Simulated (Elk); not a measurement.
# Turning relativity up and down in InHg

```
CELL_PARAMETERS angstrom
1.79600 1.03692 4.35733
-1.79600 1.03692 4.35733
0.00000 -2.07384 4.35733
ATOMIC_POSITIONS crystal
In 0.50000 0.50000 0.50000
Hg 0.00000 0.00000 0.00000
```

The cell is entry 2300552 of the Crystallography Open Database, unrelaxed.

Computed with Elk 11.2.3 (with local patches); functional LDA, scalar-relativistic. Settings: a Γ-centred 10×10×10 k mesh, Fermi–Dirac smearing of 0.054 eV, R·Kmax = 7.5, lmax = 8, sphere radii In 2.59, Hg 2.79 bohr, no spin polarisation. Methods: all-electron APW+lo with Dirac cores.

Spin–orbit coupling is left out of the bands (the Dirac cores keep it), which matters for the heavy atoms. Elk's basis wasn't converged run by run.

The speed of light is multiplied by the factor in the first column at a fixed cell: 100 is the non-relativistic limit, and factors under 1 make relativity stronger than in nature. Core levels are depths below the Fermi level (valence top where gapped); d and s states are counted within 12 eV under the Fermi level.

```
c/c0  N(EF), interpolated DOS (states/eV/atom)  Hg 5s (eV)  Hg 4p splitting (eV)  centre of filled d (eV)  filled s in the sphere (e)  sphere electrons − Z, Hg
   1                                      0.39       115.4                104.33                    -6.96                        1.03                    -1.014
1.15                                      0.39       107.9                 73.37                    -7.56                        0.91                    -1.072
   2                                      0.37        95.3                     ?                    -8.69                        0.72                    -1.172
   3                                      0.37        92.3                  9.08                    -8.94                        0.68                    -1.194
 100                                      0.36        90.0                  0.01                    -9.15                        0.65                    -1.209
```

Question: What belongs in the row "2", column "Hg 4p splitting (eV)"?

Answer: 21.16.

Question: How does the Hg 4p splitting scale with c?

Answer: From c/c0 = 1 to 3 it falls from 104.33 to 9.08 eV, a power of c^-2.22. First-order theory gives c^−2; the excess comes from higher orders in (Z/c)², which pull the p1/2 state in.

Run times: 5 timed runs behind this (inputs of 2 atoms) took 41 to 44 s of wall time each (median 41 s), on one thread of Arm Neoverse V2. Launch command: `OMP_NUM_THREADS=1 elk`. The hosts were shared with other jobs.
